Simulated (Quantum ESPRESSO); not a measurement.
## TiRh under changes of volume

One of the cells (15.116 Å³/atom); the others are scaled copies at fixed shape and fractional positions:

```xyz
2
Lattice="3.1152 0.0000 0.0000 0.0000 3.1152 0.0000 0.0000 0.0000 3.1152" Properties=species:S:1:pos:R:3 pbc="T T T"
Rh    0.0000    0.0000    0.0000
Ti    1.5576    1.5576    1.5576
```

The cell comes from a database or a generator and needn't be the stable form of this composition.

- Program: Quantum ESPRESSO 7.5
- Functional: LDA
- Potentials or basis: GBRV 1.5 LDA
- Cutoff: 612 eV
- Density cutoff: 4898 eV
- k mesh: 9 × 9 × 9
- Occupations: fermi-dirac, width 0.05 eV
- Spin: no spin polarisation

```tsv
volume (Å³/atom)	energy over the lowest point (meV/atom)	pressure (GPa)
14.209	0.00	-1.2
14.511	6.41	-5.6
14.813	20.62	-9.5
15.116	41.81	-12.9
15.418	69.11	-16.0
15.720	101.96	-18.8
16.023	?	?
```

What does the run at 16.023 Å³/atom give?

Energy over the lowest point 139.69 meV/atom; pressure -21.2 GPa.

Worked out: A Birch-Murnaghan fit of order 3 (a polynomial in V^(-2/3)) to the other rows has its minimum at 14.13 Å³/atom, just outside them, with B0 = V·E''(V) = 222 GPa and B' = 4.3. It gives 139.85 meV/atom at 16.023 Å³/atom, against the run's 139.69, and -dE/dV = -21.2 GPa, against -21.2.

Energies are extrapolated to zero smearing.

Cost: 7 timed runs behind this (LDA single point; inputs of 2 atoms) needed 11 to 17 s of wall time each (median 13 s), on 2 MPI ranks of Arm Neoverse V1. Launch command: `OMP_NUM_THREADS=1 mpirun -n 2 pw.x -nk 2 -in pw.in > pw.out`. The hosts were shared with other jobs, which can slow a run.
